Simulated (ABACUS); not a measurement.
Crystal: MgRh.

```
Rh Mg
1.0
     3.09920    0.00000    0.00000
     0.00000    3.09920    0.00000
     0.00000    0.00000    3.09920
Rh Mg
1 1
Cartesian
  1.5496 1.5496 1.5496
  0.0000 0.0000 0.0000
```

```yaml
Program: ABACUS 3.10.1
Task: single point
Functional: PBE
Potentials_or_basis: PseudoDojo NC SR 0.4.1 PBE standard
Cutoff: 1211 eV
Density_cutoff: 4844 eV
Basis: plane waves
k_mesh: 9 × 9 × 9
Occupations: fermi-dirac, width 0.05 eV
Spin: no spin polarisation
```

On this cell: pressure 2.8 GPa; largest force zero by symmetry; band gap on the k mesh none (metal or under the smearing width).

The same run follows on a disturbed copy (atoms moved at random, drawn with an rms of 0.05 Å):

```
Rh Mg
1.0
     3.09920    0.00000    0.00000
     0.00000    3.09920    0.00000
     0.00000    0.00000    3.09920
Rh Mg
1 1
Direct
  0.49260 0.53050 0.50730
  0.00880 0.01840 0.99993
```

What does the disturbed cell give?

The energy (extrapolated to zero smearing) moves by +6.6 meV/atom; pressure 3.0 GPa; largest force 0.391 eV/Å; band gap on the k mesh none (metal or under the smearing width).

Forces in eV/Å, atoms in the order of the input:
```
Rh   0.294 -0.221 -0.133
Mg  -0.294  0.221  0.133
```

Stress tensor (GPa, compression positive):
```
 2.97 -0.17 -0.11
-0.17  3.02  0.08
-0.11  0.08  3.07
```

Time and hardware: of two timed runs behind this (PBE single point; inputs of 2 atoms), the shorter took 4.2 s of wall time and the longer 45 s, on 4 MPI ranks of Intel Xeon 6975P-C (Granite Rapids). Launch command: `OMP_NUM_THREADS=1 mpirun -np 4 abacus > log`. The hosts were shared, so the times are rough.
